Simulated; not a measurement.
## InSb: energy less free atoms and pressure against volume per atom

Results calculated with an electronic-structure code, not measured. Periodic Kohn-Sham DFT of a crystal at fixed atoms; pressure and stress are positive in compression; the energy is the free energy less that of spherical unpolarised free atoms; site moments are those in the method's own spheres, positive along +z.

Cell of the first row (space group Pmmn, No. 59):
```
cell vectors (Å)
   5.2476     0.0000     0.0000
   0.0000     5.5954     0.0000
   0.0000     0.0000     3.0005
atoms (fractions of the cell vectors)
In  0.00000  0.00000  0.00000
In  0.50000  0.50000  0.00000
Sb  0.50000  0.00000  0.83500
Sb  0.00000  0.50000  0.16500
```

Settings of every row: method all-electron LAPW; functional LDA; relativity scalar; k mesh 6x6x11; filling fermi-dirac; smearing width 0.08 eV; basis error target 1 meV/atom; nucleus gaussian.

Atom start moment: 0 on all atoms.

Limits: no spin-orbit coupling on heavy atoms.

```
row  volume per atom (Å³)  energy less free atoms (eV/atom)  pressure (GPa)
  1                22.025                           -3.7344          19.267
  2                22.494                           -3.7865          16.428
  3                22.963                                 ?               ?
  4                23.197                           -3.8502          12.693
  5                23.431                           -3.8679          11.573
  6                23.666                            -3.884           10.51
  7                  23.9                           -3.8987             9.5
  8                24.369                           -3.9237           7.631
  9                24.837                           -3.9435           5.945
```

Question: what energy less free atoms and pressure should row 3 give?

Worked fit of energy less free atoms. Take u = (V_r/V)^(2/3) − 1 with V_r = 23.549 Å³ an atom, which is twice the finite (Eulerian) strain; such expansions in the strain, on which the Birch-Murnaghan equation of state is built, carry the rest volume and the bulk modulus. The shown rows have u = 0.04561, 0.03103, 0.01009, 0.00335, -0.0033, -0.00981, -0.02256, -0.03488. Least squares give energy less free atoms = −3.8762 + 2.4322 × u + 14.599 × u² + 5.3 × u³ eV/atom; a parabola predicts inner rows, each left out in turn, worse (root mean square 9.5e-05 against 5.1e-05 eV/atom). The rows lie off it by 0.0000, 0.0000, 0.0000, 0.0000, 0.0001, 0.0000, 0.0000, 0.0000. The withheld row has u = 0.01694, so the fit gives −3.8762 + 2.4322 × (0.01694) + 14.599 × (0.01694)² + 5.3 × (0.01694)³ = -3.8308 eV/atom.

The calculation gave -3.8307 eV/atom. The fit lies 0.0001 eV/atom (0.048 % of the column's range) below it, one unit of the last digit.

Worked fit of pressure. Take u = (V_r/V)^(2/3) − 1 with V_r = 23.549 Å³ an atom, which is twice the finite (Eulerian) strain; such expansions in the strain, on which the Birch-Murnaghan equation of state is built, carry the rest volume and the bulk modulus. The shown rows have u = 0.04561, 0.03103, 0.01009, 0.00335, -0.0033, -0.00981, -0.02256, -0.03488. Least squares give pressure = 11.0325 + 160.23 × u + 426.66 × u² + 411 × u³ GPa; a parabola predicts inner rows, each left out in turn, worse (root mean square 0.0065 against 0.0015 GPa). The rows lie off it by 0.000, 0.000, 0.000, -0.001, 0.002, -0.001, 0.001, 0.000. The withheld row has u = 0.01694, so the fit gives 11.0325 + 160.23 × (0.01694) + 426.66 × (0.01694)² + 411 × (0.01694)³ = 13.871 GPa.

The calculation gave 13.874 GPa. The fit lies 0.003 GPa (0.023 % of the column's range) below it; its largest miss of a shown row is 0.002 GPa.

Run times: 9 timed runs behind this (inputs of 4 atoms) took 85 s to 3.2 min of wall time each (median 2.6 min), on one thread of various Arm Neoverse and Intel Xeon processors. Launch command: `dft run input.yaml --threads 1 --pin off --max-ram 6144MiB --backend cpu --events-out ev --progress --plain --runs-dir out`. The hosts were shared, so the times are rough. The program was a development build.
